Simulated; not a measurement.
A run of the program is set up as follows.

File input.yaml:

```yaml
crystal:
  lattice:
    - [-1.9509648223, 1.9509648223, 6.3250510301]
    - [1.9509648223, -1.9509648223, 6.3250510301]
    - [1.9509648223, 1.9509648223, -6.3250510301]
  atoms:
    - { symbol: Ba, position: [0.002805, 0.004846, 0.002323] }
    - { symbol: Cu, position: [0.257036, 0.741286, 0.499411] }
    - { symbol: Cu, position: [0.741133, 0.248947, 0.48436] }
    - { symbol: S, position: [0.353346, 0.363887, 0.000582] }
    - { symbol: S, position: [0.645341, 0.644934, 0.004804] }
hamiltonian:
  xc: pbe
  pseudopotentials: { kind: paw }
kpoints:
  mp_grid: { grid: [10, 10, 10] }
scf:
  occupations: { method: fermi_dirac, width: 0.05 }
output:
  forces: true
  stress: true
  eigenvalues: true
```

Potentials or basis: built-in PAW.

The run is started by

```console
$ dft run input.yaml --threads 2 --pin off --max-ram 5120MiB --backend cpu --events-out ev --progress --plain --runs-dir out
```

Estimate the band gap on the k mesh.

0.49 eV, direct.

Estimate the pressure.

1.0 GPa.

Predict the largest force.

0.462 eV/Å.

Forces in eV/Å, atoms in the order of the input:
```
Ba  -0.006 -0.008 -0.057
Cu   0.107 -0.095  0.035
Cu  -0.005  0.116 -0.044
S   -0.110 -0.056  0.445
S    0.014  0.042 -0.379
```

Caveat: spin-orbit coupling is left out, which moves the levels of the heavy elements. A k mesh can miss the band edges.

Run time: the PBE single point behind this (5 atoms in its input) took 2.1 min on 2 threads of Arm Neoverse V1, with a peak memory of 1.3 GiB. The host was shared, so the time is rough. The program was a development build.
